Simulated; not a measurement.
Crystal: LaNiC2.

```
CELL_PARAMETERS angstrom
3.99680 0.00000 0.00000
0.00000 2.26940 3.05973
0.00000 -2.26940 3.05973
ATOMIC_POSITIONS crystal
La 0.00000 0.00054 0.00054
Ni 0.50000 0.61158 0.61158
C 0.50000 0.15180 0.45108
C 0.50000 0.45108 0.15180
```

The cell is a database's computed one.

Base run:

| Quantity | Value |
| --- | --- |
| Program | unnamed code |
| Functional | LDA |
| Potentials or basis | all-electron LAPW, scalar-relativistic |
| Cutoff | 529 eV |
| Density cutoff | 2115 eV |
| Basis error allowed | 0.002 eV/atom |
| k mesh | 7 × 7 × 7 |
| Occupations | fermi-dirac, width 0.05 eV |
| Spin | collinear spin, ferromagnetic start |
| Starting moments | [0.0, 1.0, 0.0, 0.0] μB |

Its results: pressure -7.5 GPa; net moment 0.00 μB per cell; largest force 0.052 eV/Å.

Task: The run is repeated on the same cell with these changes: functional from LDA to r2SCAN. What comes out?

Result: Pressure 0.2 GPa; net moment 0.00 μB per cell; largest force 0.125 eV/Å.

Not every run made on this cell is shown here.

Wall time of the runs with 4 atoms in the input: LDA band structure, 5.5 min; r2SCAN band structure, 7 min. They ran on 4 threads of AMD EPYC (Zen 3). This isn't a like-for-like benchmark. The hosts were shared, and the program was a development build.
